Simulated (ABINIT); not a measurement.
TaN:

```
Ta N
1.0
     5.19600    0.00000    0.00000
    -2.59800    4.49987    0.00000
     0.00000    0.00000    2.91100
Ta N
3 3
Direct
  0.00000 0.00000 0.00000
  0.66667 0.33333 0.50000
  0.33333 0.66667 0.50000
  0.00000 0.39285 0.00000
  0.60715 0.60715 0.00000
  0.39285 0.00000 0.00000
```

```yaml
Program: ABINIT 10.8.3 (patched build)
Task: single point
Functional: PBE
Potentials_or_basis: JTH PAW PBE v2.0
Cutoff: 707 eV
k_mesh: 6 × 6 × 9
Occupations: fermi-dirac, width 0.05 eV
Spin: no spin polarisation
```

On this cell: pressure 5.0 GPa; largest force 0.063 eV/Å; band gap on the k mesh none (metal or under the smearing width).

The same run follows on a disturbed copy (atoms moved at random, drawn with an rms of 0.05 Å):

```
Ta N
1.0
     5.19600    0.00000    0.00000
    -2.59800    4.49987    0.00000
     0.00000    0.00000    2.91100
Ta N
3 3
Direct
  0.00454 0.99321 0.00085
  0.65754 0.33311 0.49504
  0.34668 0.67461 0.49303
  0.00591 0.39343 0.01730
  0.61078 0.61349 0.97602
  0.40349 0.00280 0.00168
```

**Question.** What does the disturbed cell give?

**Answer.** The energy (extrapolated to zero smearing) moves by +34.2 meV/atom; pressure 6.2 GPa; largest force 2.083 eV/Å; band gap on the k mesh none (metal or under the smearing width).

Forces in eV/Å, atoms in the order of the input:
```
Ta  -0.259  1.177 -0.098
Ta   2.014  0.519  0.118
Ta  -1.306 -0.772  0.207
N   -0.199 -0.182 -0.869
N    0.192 -0.602  1.025
N   -0.441 -0.141 -0.383
```

Stress tensor (GPa, compression positive):
```
5.84 0.07 0.71
0.07 7.08 0.86
0.71 0.86 5.55
```

Of two timed runs behind this (PBE single point; inputs of 6 atoms), the shorter took 4.6 min of wall time and the longer 23 min, on one thread of Arm Neoverse V1. Launch command: `abinit run.abi > log 2>&1`. The hosts were shared with other jobs, which can slow a run.
